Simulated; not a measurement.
# W: do energies and stresses tell the same story?

These are results of DFT PBE, scalar-relativistic, plane waves, PAW, not measurements.

Settings: cutoff 420 eV, Γ-centred mesh 18×18×18 on the computed 1-atom cell, Gaussian smearing of 0.10 eV; no spin polarisation.

Relaxed cell: Fm-3m, a = 4.037 Å, b = 4.037 Å, c = 4.037 Å, α = 90.00°, β = 90.00°, γ = 90.00°, 1 atom in the primitive cell. This fcc form isn't the element's structure at ambient conditions.

Energies at zero smearing and pressures from the stress tensor, at volumes with shape and atoms relaxed:
```csv
V (Å³/atom),E − E(first) (meV/atom),P (GPa)
14.474,0.00,46.66
14.968,-121.20,32.23
15.461,-200.50,19.74
15.955,-244.12,9.13
16.448,-257.75,0.01
16.942,-245.34,-7.90
17.435,-210.20,-14.73
18.093,-133.35,-22.32
```

**Question.** Check P = −dE/dV between neighbouring volumes, and get the bulk modulus from the pressures alone.

**Answer.** With 1 eV/Å³ = 160.2 GPa:
```csv
middle V (Å³/atom),−ΔE/ΔV (GPa),mean P (GPa)
14.721,39.352,39.449
15.215,25.749,25.987
15.708,14.164,14.435
16.201,4.425,4.570
16.695,-4.032,-3.947
17.188,-11.409,-11.316
17.764,-18.713,-18.525
```

The two differ by 0.27 GPa at most. The mean of two end pressures misses the average over a step by about ΔV² P″/12, up to 0.20 GPa here; with that taken off 0.16 GPa remains. The stress is the derivative of the free energy, not of the energy at zero smearing, and with free energies 0.04 GPa remains. Around V = 16.448 Å³/atom, the two neighbours give B = −V ΔP/ΔV = 16.448 × 17.03 / 0.987 = 283.9 GPa, against B0 = 283.0 GPa from the Birch–Murnaghan fit of the energies.

Spin–orbit coupling is left out, which can shift energies with elements as heavy as these.

Wall time of the runs, where recorded: PBE single point (8 runs), 1.4 to 7.8 s each; PBE cell relaxation, 8.7 s. They ran on one thread of Arm Neoverse V2. Launch command: `dft run input.yaml --threads 1 --pin off --max-ram 2560MiB --backend cpu --events-out ev --progress --plain --runs-dir out`. The times give a sense of scale, and aren't a controlled comparison. The hosts were shared, and the program was a development build.
